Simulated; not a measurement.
# LuH2: a H atom hops into a vacancy

Aim: the barrier for H19 to jump 2.58 Å into the empty H site beside it, in a 2×2×2 supercell of LuH2 with one H atom removed. The band relaxes its own ends first.

All numbers below are computed with an electronic-structure code (DFT PBE, plane waves, PAW, scalar-relativistic, no spin polarisation).

## 1. Starting point

The cell holds 23 atoms (H15Lu8): a = 7.222 Å, b = 7.222 Å, c = 7.222 Å, α = 60.00°, β = 60.00°, γ = 60.00°.

The empty site lies at (3.86, 6.41, 6.36) Å, and H19 starts at (3.84, 3.84, 6.37) Å. All atoms were shaken by about 0.02 Å to break the symmetry.

Structure file:

```xyz
23
Lattice="0.0000 5.1065 5.1065 5.1065 0.0000 5.1065 5.1065 5.1065 0.0000" Properties=species:S:1:pos:R:3 pbc="T T T"
Lu   -0.0233   -0.0217   -0.0028
H     1.3070    1.2652    1.2782
H     3.8442    3.8332    3.8393
Lu    2.5454    2.5649    0.0110
H     3.8237    3.8648    1.2890
H     6.3825    6.3758    3.8004
Lu    2.5432    0.0181    2.5590
H     3.8533    1.2801    3.8403
H     6.3770    3.8536    6.3773
Lu    5.1011    2.5568    2.5396
H     6.3978    3.8247    3.8284
H     8.9334    6.3782    6.3944
Lu   -0.0117    2.5548    2.5769
H     1.2793    3.8239    3.8221
Lu    2.5717    5.0617    2.5699
H     3.8420    6.4066    3.8168
H     6.3784    8.9423    6.4012
Lu    2.5639    2.5154    5.1374
H     3.8439    3.8359    6.3654
H     6.3900    6.3585    8.9183
Lu    5.1111    5.1215    5.1056
H     6.3684    6.3775    6.4039
H     8.9440    8.9638    8.9307
```

## 2. The band

crystal.atoms is the first end and neb.final_atoms the second, which differs in H19 alone.

input.yaml reads:

```yaml
crystal:
  lattice:
    - [0.0, 5.106462, 5.106462]
    - [5.106462, 0.0, 5.106462]
    - [5.106462, 5.106462, 0.0]
  atoms:
    - { symbol: Lu, position: [-0.00011651, -0.00043191, -0.00413294] }
    - { symbol: H, position: [0.12106437, 0.12925464, 0.12670464] }
    - { symbol: H, position: [0.37484887, 0.37700617, 0.37581354] }
    - { symbol: Lu, position: [0.00298519, -0.00083575, 0.49930037] }
    - { symbol: H, position: [0.13023806, 0.12218982, 0.62660833] }
    - { symbol: H, position: [0.37145507, 0.37277678, 0.87711156] }
    - { symbol: Lu, position: [0.00332132, 0.49781003, 0.00022213] }
    - { symbol: H, position: [0.12406473, 0.62797282, 0.12661766] }
    - { symbol: H, position: [0.37735508, 0.87151945, 0.37729141] }
    - { symbol: Lu, position: [-0.00045556, 0.49779256, 0.50116395] }
    - { symbol: H, position: [0.12291211, 0.626804, 0.62607298] }
    - { symbol: H, position: [0.37590709, 0.87630064, 0.8731366] }
    - { symbol: Lu, position: [0.50362185, 0.00102258, -0.00331625] }
    - { symbol: H, position: [0.62339454, 0.12509338, 0.12543449] }
    - { symbol: Lu, position: [0.49543978, 0.00781857, 0.49579377] }
    - { symbol: H, position: [0.62483266, 0.12261592, 0.62976968] }
    - { symbol: H, position: [0.87782448, 0.37572744, 0.87334948] }
    - { symbol: Lu, position: [0.49828446, 0.50777916, -0.00569589] }
    - { symbol: H, position: [0.62248762, 0.62404928, 0.12869535] }
    - { symbol: H, position: [0.87015004, 0.87632233, 0.37503418] }
    - { symbol: Lu, position: [0.50092686, 0.49890442, 0.50201025] }
    - { symbol: H, position: [0.62792518, 0.62614366, 0.62098098] }
    - { symbol: H, position: [0.87639335, 0.87251438, 0.87899213] }
kpoints:
  mp_grid: { grid: [3, 3, 3] }
magnetization:
  spin_polarized: false
scf:
  occupations: { method: fermi_dirac, width: 0.1 }
hamiltonian:
  pseudopotentials: { kind: paw }
  xc: pbe
basis:
  ecutwfc: 420
neb:
  images: 5
  relax_end_points: true
  climbing: true
  f_tol: 0.1
  max_iterations: 40
  order_check: false
  final_atoms:
    - { symbol: Lu, position: [-0.00011651, -0.00043191, -0.00413294] }
    - { symbol: H, position: [0.12106437, 0.12925464, 0.12670464] }
    - { symbol: H, position: [0.37484887, 0.37700617, 0.37581354] }
    - { symbol: Lu, position: [0.00298519, -0.00083575, 0.49930037] }
    - { symbol: H, position: [0.13023806, 0.12218982, 0.62660833] }
    - { symbol: H, position: [0.37145507, 0.37277678, 0.87711156] }
    - { symbol: Lu, position: [0.00332132, 0.49781003, 0.00022213] }
    - { symbol: H, position: [0.12406473, 0.62797282, 0.12661766] }
    - { symbol: H, position: [0.37735508, 0.87151945, 0.37729141] }
    - { symbol: Lu, position: [-0.00045556, 0.49779256, 0.50116395] }
    - { symbol: H, position: [0.12291211, 0.626804, 0.62607298] }
    - { symbol: H, position: [0.37590709, 0.87630064, 0.8731366] }
    - { symbol: Lu, position: [0.50362185, 0.00102258, -0.00331625] }
    - { symbol: H, position: [0.62339454, 0.12509338, 0.12543449] }
    - { symbol: Lu, position: [0.49543978, 0.00781857, 0.49579377] }
    - { symbol: H, position: [0.62483266, 0.12261592, 0.62976968] }
    - { symbol: H, position: [0.87782448, 0.37572744, 0.87334948] }
    - { symbol: Lu, position: [0.49828446, 0.50777916, -0.00569589] }
    - { symbol: H, position: [0.87246562, 0.37217716, 0.38288582] }
    - { symbol: H, position: [0.87015004, 0.87632233, 0.37503418] }
    - { symbol: Lu, position: [0.50092686, 0.49890442, 0.50201025] }
    - { symbol: H, position: [0.62792518, 0.62614366, 0.62098098] }
    - { symbol: H, position: [0.87639335, 0.87251438, 0.87899213] }
```

Command:

```sh
$ dft run input.yaml --threads 4 --pin off --max-ram 8192MiB --backend cpu --events-out ev --progress --plain --runs-dir out
```

Standard output, cut to the lines that bear on the results:

```text
Warning: neb: disabling space-group detection — the band's intermediate images generally break the endpoint symmetry, so no spatial operation reduces the k-mesh or symmetrises the density, except that a semilocal band can use its path's symmetry ahead of convergence; time reversal is [...]
Warning: RAYON_NUM_THREADS=4 ignored (pool sized by the plan → 4); use --threads N
[...]
Pseudopotentials: kind: paw
Pseudopotential: Lu, paw, valence charge 25, recommended cutoff 420 eV (normal), Lu.paw
Pseudopotential: H, paw, valence charge 1, recommended cutoff 420 eV (normal), H.paw
Functional definition: PBE
[...]
parallel-image band execution: 4 concurrent image workers
NEB image 0
Crystal: 23 atoms, lattice volume = 266.312 Å³
Basis set: ecut = 420 eV, 5161 PW (Γ), exchange–correlation on 100×100×100 points (8 copies of the dense FFT grid, shifted against one another)
Bands: 131, of which v1, the nominal top of the filled ones, is band 108 counted from 1 (107 counted from 0)
Symmetry: 1 space group operations
k-points: 14 of 27 (time reversal used)
[...]
SCF iter   1: F=—  HF=-118111.886056 eV  |F-HF|=—  |Δ(HF+E_count)|=         —  Δρ=2.24e-3  dr2=3.91e-2  ethr=1.77e-3  ⟨swp⟩=7.4  Hψ=8050  notcnv=0  defer=25
[...]
NSCF: frozen V_eff on 14 k-points
NEB image 6
[...]
NSCF: frozen V_eff on 14 k-points
NEB end point (image 0): max|allowed force component| = 3.429e-1 eV/Å (the criterion of neb.relax_end_points is 2.000e-2)
NEB end point (image 6): max|allowed force component| = 3.036e-1 eV/Å (the criterion of neb.relax_end_points is 2.000e-2)
NEB image 0, for its relaxation
[...]
NEB image 0, for its relaxation
[...]
SCF iter  11: F=—  HF=-118111.571465 eV  |F-HF|=—  |Δ(HF+E_count)|=   6.27e-8  Δρ=1.14e-5  dr2=3.35e-7  ethr=2.66e-10  ⟨swp⟩=3.2  Hψ=4509  notcnv=0  defer=87
```

## 3. The output, continued

Output, continued, cut to the lines that bear on the results:

```text
SCF iter  12: F=-118111.571465 eV  HF=-118111.571465 eV  |F-HF|=1.10e-7  |Δ(HF+E_count)|=   2.85e-7  Δρ=5.13e-6  dr2=8.90e-8  ethr=4.65e-11  ⟨swp⟩=4.9  Hψ=11307  notcnv=0
[...]
NEB image 0, for its relaxation
[...]
NEB image 0
[...]
NSCF: frozen V_eff on 14 k-points
NEB end point (image 0): relaxed in 26 SCF iterations, 0.054282 eV lower, largest move of an atom 0.056 Å; not tested for a saddle point
NEB image 6, for its relaxation
[...]
NEB image 6, for its relaxation
[...]
NEB image 6, for its relaxation
[...]
NEB image 6, for its relaxation
[...]
NEB image 6
[...]
NSCF: frozen V_eff on 14 k-points
NEB end point (image 6): relaxed in 36 SCF iterations, 0.054851 eV lower, largest move of an atom 0.050 Å; not tested for a saddle point
NEB image 1
[...]
NEB image 2
[...]
SCF iter   3: F=—  HF=-118110.980438 eV  |F-HF|=—  |Δ(HF+E_count)|=   3.36e-4  Δρ=8.41e-4  dr2=1.79e-3  ethr=5.37e-6  ⟨swp⟩=3.0  Hψ=3386  notcnv=0  defer=31
```

## 4. The log goes on

Output, continued, cut to the lines that bear on the results:

```text
SCF iter   4: F=—  HF=-118110.978256 eV  |F-HF|=—  |Δ(HF+E_count)|=   2.18e-3  Δρ=3.36e-4  dr2=4.11e-4  ethr=8.32e-7  ⟨swp⟩=3.0  Hψ=4281  notcnv=0  defer=31
[...]
NEB image 3
[...]
NEB image 4
[...]
NEB image 5
[...]
SCF iter  10: F=-118111.616918 eV  HF=-118111.616918 eV  |F-HF|=6.87e-9  |Δ(HF+E_count)|=   2.25e-8  Δρ=1.79e-6  dr2=9.34e-9  ethr=4.65e-11  ⟨swp⟩=6.1  Hψ=9455  notcnv=0
[...]
NEB iter   1: max|band force component| = 1.433e0 eV/Å  barrier→ = 1.2806 eV  barrier← = 1.2807 eV  Δτ_max = 0.2000 Å  (77 SCF iters)
[...]
NEB iter   3: max|band force component| = 1.957e-1 eV/Å  barrier→ = 0.9414 eV  barrier← = 0.9415 eV  CI = image 3  Δτ_max = 0.0421 Å  (67 SCF iters)
[...]
NEB iter   4: max|band force component| = 4.623e-2 eV/Å  barrier→ = 0.9213 eV  barrier← = 0.9214 eV  CI = image 3  Δτ_max = 0.0000 Å  (44 SCF iters)
SCF converged after 10 iterations
[...]
    - { symbol: Lu, position: [0.4999151564711316, 0.0020106371807332712, 9.925657517073638e-5] }
    - { symbol: H, position: [0.6290841266350571, 0.1213519691247818, 0.1292617876083753] }
    - { symbol: Lu, position: [0.49139767579975224, 0.0004360450014971873, 0.5087749321197188] }
    - { symbol: H, position: [0.6246808466198609, 0.12717981170522563, 0.6230957464634341] }
    - { symbol: H, position: [0.8752906593202853, 0.3748159766555853, 0.8772586144314679] }
    - { symbol: Lu, position: [0.4998998929589433, 0.4990140309564465, 9.254819635823308e-5] }
    - { symbol: H, position: [0.7500105125070164, 0.5005287820534203, 0.2501809510476771] }
    - { symbol: H, position: [0.8709097874989724, 0.8795344163763537, 0.37109144577632247] }
    - { symbol: Lu, position: [0.47884482112183013, 0.5004255909043362, 0.5213391593351201] }
    - { symbol: H, position: [0.6246627624674029, 0.6260932403868923, 0.6231157236163619] }
    - { symbol: H, position: [0.8753068561219799, 0.8736822276605887, 0.8772519822072685] }
```

Wall time 4.1 min (4 threads of AMD EPYC 9R45 (Zen 5), shared host); peak memory 2.7 GiB.

## 5. The band, image by image

The 5 inner images lie between the fixed ends 0 and 6. Energy is taken from image 0, and the path length is the program's own coordinate along the band.

```tsv
image	path (Å)	energy (eV)	H19 x y z (Å)	band force (eV/Å)
0	0.000	0.0000	3.83 3.80 6.39	-
1	0.442	0.2402	3.83 4.22 6.39	0.031
2	0.885	0.7055	3.83 4.66 6.39	0.030
3*	1.327	0.9213	3.83 5.11 6.39	0.046
4	1.770	0.7046	3.83 5.56 6.39	0.030
5	2.214	0.2386	3.83 5.99 6.39	0.032
6	2.656	-0.0001	3.83 6.41 6.39	-
```

The star marks the climbing image.

image, energy (eV) and a bar:
```
        0      0.000 
        1      0.240 ########
        2      0.705 #######################
        3      0.921 ##############################
        4      0.705 #######################
        5      0.239 ########
        6      0.000
```

How the highest energy settled:

```tsv
iteration	highest image above image 0 (eV)	largest band force (eV/Å)
1	1.2806	1.433
2	1.5484	0.833
3	0.9414	0.196
4	0.9213	0.046
```

Positions of all images (Å):

```xyz
23
Lattice="0.000 5.106 5.106 5.106 0.000 5.106 5.106 5.106 0.000" Properties=species:S:1:pos:R:3 pbc="T T T" image=0 dE=0.0000
Lu    0.003    0.000    0.003
H     1.253    1.277    1.279
H     3.834    3.830    3.833
Lu    2.560    2.550    0.005
H     3.833    3.858    1.280
H     6.385    6.383    3.831
Lu    2.558    0.004    2.553
H     3.833    1.277    3.859
H     6.386    3.831    6.384
Lu    5.106    2.550    2.552
H     6.385    3.828    3.832
H     8.939    6.384    6.386
Lu    0.002    2.554    2.555
H     1.280    3.830    3.832
Lu    2.557    5.106    2.556
H     3.832    6.385    3.804
H     6.386    8.936    6.387
Lu    2.556    2.553    5.110
H     3.833    3.804    6.385
H     6.387    6.382    8.939
Lu    5.106    5.111    5.112
H     6.412    6.383    6.387
H     8.939    8.938    8.938
23
Lattice="0.000 5.106 5.106 5.106 0.000 5.106 5.106 5.106 0.000" Properties=species:S:1:pos:R:3 pbc="T T T" image=1 dE=0.2402
Lu   -0.020   -0.006    0.025
H     1.258    1.269    1.279
H     3.842    3.832    3.837
Lu    2.550    2.542   -0.004
H     3.833    3.816    1.279
H     6.386    6.455    3.832
Lu    2.507    0.022    2.605
H     3.833    1.269    3.854
H     6.381    3.832    6.376
Lu    5.116    2.542    2.562
H     6.386    3.779    3.832
H     8.939    6.404    6.385
Lu   -0.006    2.582    2.546
H     1.280    3.849    3.832
Lu    2.579    5.100    2.533
H     3.833    6.375    3.811
H     6.391    8.938    6.395
Lu    2.565    2.581    5.118
H     3.833    4.223    6.386
H     6.386    6.340    8.939
Lu    5.158    5.128    5.060
H     6.408    6.375    6.385
H     8.930    8.938    8.934
23
Lattice="0.000 5.106 5.106 5.106 0.000 5.106 5.106 5.106 0.000" Properties=species:S:1:pos:R:3 pbc="T T T" image=2 dE=0.7055
Lu   -0.034   -0.002    0.040
H     1.275    1.264    1.277
H     3.836    3.837    3.841
Lu    2.547    2.553   -0.007
H     3.833    3.808    1.279
H     6.386    6.480    3.832
Lu    2.465    0.014    2.647
H     3.835    1.264    3.837
H     6.378    3.837    6.382
Lu    5.118    2.553    2.564
H     6.386    3.749    3.832
H     8.939    6.407    6.385
Lu    0.002    2.569    2.555
H     1.280    3.862    3.832
Lu    2.594    5.105    2.518
H     3.831    6.371    3.828
H     6.395    8.943    6.389
Lu    2.557    2.569    5.109
H     3.833    4.660    6.386
H     6.386    6.336    8.939
Lu    5.201    5.121    5.017
H     6.391    6.371    6.388
H     8.936    8.943    8.930
23
Lattice="0.000 5.106 5.106 5.106 0.000 5.106 5.106 5.106 0.000" Properties=species:S:1:pos:R:3 pbc="T T T" image=3 dE=0.9213
Lu   -0.041    0.001    0.046
H     1.287    1.265    1.277
H     3.831    3.843    3.839
Lu    2.549    2.555   -0.005
H     3.833    3.808    1.279
H     6.386    6.484    3.832
Lu    2.448    0.001    2.663
H     3.835    1.265    3.825
H     6.379    3.843    6.387
Lu    5.117    2.555    2.563
H     6.386    3.731    3.832
H     8.939    6.406    6.385
Lu    0.011    2.553    2.563
H     1.280    3.872    3.832
Lu    2.600    5.107    2.512
H     3.831    6.372    3.839
H     6.394    8.949    6.384
Lu    2.549    2.553    5.101
H     3.833    5.107    6.386
H     6.386    6.342    8.939
Lu    5.218    5.107    5.001
H     6.379    6.372    6.387
H     8.941    8.949    8.931
23
Lattice="0.000 5.106 5.106 5.106 0.000 5.106 5.106 5.106 0.000" Properties=species:S:1:pos:R:3 pbc="T T T" image=4 dE=0.7046
Lu   -0.034    0.004    0.040
H     1.288    1.271    1.282
H     3.831    3.844    3.827
Lu    2.557    2.539    0.003
H     3.833    3.808    1.279
H     6.386    6.466    3.832
Lu    2.465   -0.013    2.647
H     3.830    1.271    3.824
H     6.391    3.844    6.387
Lu    5.109    2.539    2.555
H     6.386    3.734    3.832
H     8.940    6.406    6.385
Lu    0.012    2.556    2.564
H     1.280    3.879    3.832
Lu    2.594    5.110    2.518
H     3.837    6.378    3.840
H     6.382    8.950    6.383
Lu    2.548    2.556    5.100
H     3.834    5.555    6.386
H     6.386    6.353    8.939
Lu    5.201    5.094    5.017
H     6.378    6.378    6.382
H     8.942    8.950    8.943
23
Lattice="0.000 5.106 5.106 5.106 0.000 5.106 5.106 5.106 0.000" Properties=species:S:1:pos:R:3 pbc="T T T" image=5 dE=0.2386
Lu   -0.019    0.008    0.025
H     1.284    1.277    1.288
H     3.833    3.839    3.810
Lu    2.566    2.527    0.011
H     3.833    3.811    1.279
H     6.386    6.435    3.832
Lu    2.508   -0.020    2.604
H     3.824    1.277    3.828
H     6.408    3.839    6.385
Lu    5.101    2.526    2.546
H     6.386    3.760    3.832
H     8.940    6.399    6.385
Lu    0.010    2.566    2.562
H     1.280    3.875    3.832
Lu    2.579    5.114    2.533
H     3.842    6.383    3.836
H     6.365    8.946    6.385
Lu    2.550    2.566    5.102
H     3.833    5.993    6.385
H     6.386    6.365    8.938
Lu    5.159    5.086    5.060
H     6.382    6.383    6.376
H     8.939    8.946    8.960
23
Lattice="0.000 5.106 5.106 5.106 0.000 5.106 5.106 5.106 0.000" Properties=species:S:1:pos:R:3 pbc="T T T" image=6 dE=-0.0001
Lu    0.003    0.001    0.002
H     1.280    1.278    1.280
H     3.833    3.831    3.805
Lu    2.557    2.555    0.002
H     3.833    3.831    1.279
H     6.386    6.384    3.832
Lu    2.561   -0.003    2.551
H     3.832    1.278    3.832
H     6.414    3.831    6.385
Lu    5.110    2.555    2.555
H     6.387    3.832    3.832
H     8.940    6.357    6.385
Lu    0.000    2.559    2.551
H     1.280    3.830    3.832
Lu    2.557    5.107    2.555
H     3.834    6.384    3.832
H     6.359    8.938    6.385
Lu    2.561    2.558    5.112
H     3.833    6.412    6.385
H     6.387    6.384    8.938
Lu    5.106    5.104    5.112
H     6.386    6.384    6.384
H     8.940    8.938    8.965
```

## 6. Summary of results

```
                    quantity                                                                   value
      relaxation of the ends  0.054 eV lower, moves up to 0.06 Å; 0.055 eV lower, moves up to 0.05 Å
            barrier forwards                                                                 0.92 eV
           barrier backwards                                                                 0.92 eV
second end relative to first                                                                0.000 eV
               highest image                                                   3 of 0 to 6, climbing
             band iterations                                                                       4
```

What this shows: The barrier from the first end is 0.92 eV, 36 times kT at 300 K, which at an assumed attempt frequency of 10^13 s⁻¹ means a rate near 10^-2 s⁻¹. Both ends agree in energy to 1 meV. The input switches the test of curvatures off, so the top was not shown to be a first-order saddle. The top still moved by 20 meV in the last iteration, which bounds the digits to trust. The cell of 23 atoms is small, so the barrier is not converged with size.
